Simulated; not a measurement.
## HBr: the gap from level to level

A database entry relaxed whole under r2SCAN at zero pressure (Cmc2_1, No. 36):

```xyz
4
Lattice="3.2057 -2.6938 0.0000 3.2057 2.6938 0.0000 0.0000 0.0000 5.4939" Properties=species:S:1:pos:R:3 pbc="T T T"
H     3.2057   -2.3619    1.0023
H     3.2057    2.3619    3.7492
Br    3.2057   -1.3385   -0.0189
Br    3.2057    1.3385    2.7281
```

Its volume is 23.72 Å³ an atom, +1.5 % against the entry's 23.36, a cell as deposited in COD (1968).

Single points on this cell with plane-wave PAW DFT (r2SCAN 500 eV, hybrids 420 eV; fermi-dirac occupations of width 0.020 eV; no moments): r2SCAN on a 8×8×6 Γ-centred mesh; HSE06 on a 6×6×4 Γ-centred mesh; PBE0 on a 6×6×4 Γ-centred mesh.

Question: What does each level give for gap and charges?

Answer: The runs give:

```csv
level,"gap (eV), or kind",pressure (GPa),Bader charge of H (e),Bader charge of Br (e)
r2SCAN,5.29,0.0,+0.20,-0.20
HSE06,5.98,0.4,+0.20,-0.20
PBE0,6.71,0.4,+0.20,-0.20
```

Under r2SCAN the gap is 5.29 eV, over mesh and band path. HSE06 moves it by +0.69 eV and PBE0 by +1.42 eV; PBE0 keeps its exact exchange at long range, which widens the gap over HSE06's by 0.73 eV on their common mesh.

Caveats: the relaxation kept the start's symmetry; HSE06 is read on its mesh and at the zone's corners, PBE0 on its mesh alone; hybrid pressures are good to a few tenths of a GPa; no spin-orbit coupling, which narrows gaps of heavier elements; pressure is positive in compression.

Run times: 4 timed runs behind this (inputs of 4 atoms) took 37 s to 2.2 min of wall time each, on 2 threads of Intel Xeon Platinum 8375C (Ice Lake). Launch command: `dft run input.yaml --threads 2 --pin off --max-ram 5632MiB --backend cpu --events-out ev --progress --plain --runs-dir out`. The hosts were shared with other jobs. The program was a development build.
